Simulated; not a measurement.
# Ga₂Se₃: a faulty run and its cure

Someone meant to compute Ga₂Se₃ with PBE, plane waves and PAW and wrote this input.

```yaml
crystal:
  lattice:
    - [3.33, -5.825, 0.0]
    - [3.33, 5.825, 0.0]
    - [-2.07131, 0.0, 6.32971]
  atoms:
    - { symbol: Ga, position: [0.2131, 0.7267, 0.9967] }
    - { symbol: Ga, position: [0.7267, 0.2131, 0.4967] }
    - { symbol: Ga, position: [0.5798, 0.4202, 0.0] }
    - { symbol: Ga, position: [0.4202, 0.5798, 0.5] }
    - { symbol: Se, position: [0.6161, 0.1017, 0.1073] }
    - { symbol: Se, position: [0.1017, 0.6161, 0.6073] }
    - { symbol: Se, position: [0.2504, 0.414, 0.1116] }
    - { symbol: Se, position: [0.414, 0.2504, 0.6116] }
    - { symbol: Se, position: [0.9481, 0.7895, 0.1368] }
    - { symbol: Se, position: [0.7895, 0.9481, 0.6368] }
basis:
  ecutwfc: 420
kpoints:
  mp_grid: { grid: [6, 6, 4] }
hamiltonian:
  xc: pbe
scf:
  occupations: { method: gaussian, width: 0.02 }
  max_iter: 2
output:
  forces: true
  stress: true
  eigenvalues: true
```

Command:

```bash
dft run input.yaml --threads 2 --pin off --max-ram 5120MiB --backend cpu --events-out ev --progress --plain --runs-dir out
```

The program printed (HF is the Harris–Foulkes energy, dr2 the density residual in eV):

```text
Pseudopotential: Ga, paw, valence charge 13, recommended cutoff 420 eV (normal)
Pseudopotential: Se, paw, valence charge 16, recommended cutoff 420 eV (normal)
Crystal: 10 atoms, lattice volume = 245.558 Å³
Basis set: ecut = 420 eV, 4803 PW (Γ), exchange–correlation on 90×90×90 points (8 copies of the dense FFT grid, shifted against one another)
Bands: 89, of which v1, the nominal top of the filled ones, is band 74 counted from 1 (73 counted from 0)
Symmetry: 2 space group operations
Space group: Cc (ITA 9), of the structure as read, at distance tolerance 6.3e-5 Å
k-points: 47 of 144 (time reversal used)
Initial density: superposition of atomic densities, corrected by the library's trained network
SCF iter   1: HF=-47952.284721 eV  Δρ=8.75e-4  dr2=1.77e-3
SCF iter   2: HF=-47952.285217 eV  Δρ=4.61e-4  dr2=4.10e-4
Error: did not converge after 2 iterations: dr2 = 4.10e-4 (threshold 1.00e-7), under the density mixer `msr1`, which `scf.mixing.algorithm: auto` chose by the deck's other keys (type `scf.mixing.algorithm: msr1` to keep it); raise `scf.max_iter`, which need not help a stalled SCF …
```

Question: What is the cause?
A. No spin polarisation on a magnet
B. Too few SCF iterations allowed
C. A charge on a gapped cell under fixed occupations
D. A cutoff far under the potentials' need
E. Spin-orbit coupling without non-collinear spin

Answer: B. The limit came before the density residual met its threshold. The cure is a higher or no limit.

Mended input, as a difference:

```diff
 scf:
-  max_iter: 2
```

The mended run converges, with a gap on the mesh of 1.20 eV, a largest force of 0.484 eV/Å.

The mended run took 96 s on 2 threads of Intel(R) Xeon(R) Processor @ 2.50GHz (Skylake/Cascade Lake), on a shared host, peak memory 1 GiB.